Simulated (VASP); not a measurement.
Runs of VASP 6.6.1 on Ga15N16 (a cell with a defect). The cell holds a defect, 31 atoms: a = 6.380 Å, b = 6.380 Å, c = 10.378 Å, α = 90.00°, β = 90.00°, γ = 120.00°. 

```tsv
spin	fixed moment (μB)	mesh quality	gap on the mesh (eV)	moment (μB)	largest force (eV/Å)
off	-	coarse	none	-	1.47
collinear, ferromagnetic start	2	coarse	-	2.00	1.44
collinear, ferromagnetic start	-	not flagged	0.15	2.00	1.44
collinear, ferromagnetic start	-	coarse	none	0.35	(a)
```

Alike in all rows: task single point; level PBEsol; potentials or basis VASP PAW PBE potentials, release 64 (Ga_d, N); cell as given; k mesh 3 × 3 × 2; cutoff (eV) 450; smearing gaussian 0.03 eV.

Question: Estimate the missing entries.

Answer: (a) 1.56.

Caveats: some runs use coarse meshes; the cell is charged against a uniform background, so pressure and absolute levels hang on convention; the PAW data sets were made with another functional, which shifts forces and pressure a little; the cell's inner coordinates are idealised or old, which leaves forces on the atoms; the total moment is fixed, so each spin has its own Fermi level (some runs).

A k mesh can miss the band edges, and the runs leave out spin-orbit coupling on Ga.

A gap of «none» marks a metal or a gap under the smearing width.

Cost: 4 timed runs behind this (PBEsol single point; inputs of 31 atoms) took 17 to 50 min of wall time each, on one MPI rank of Intel Xeon Platinum 8488C (Sapphire Rapids). Launch command: `mpirun -np 1 vasp_std > vasp.out`. The hosts were shared with other jobs, which can slow a run.
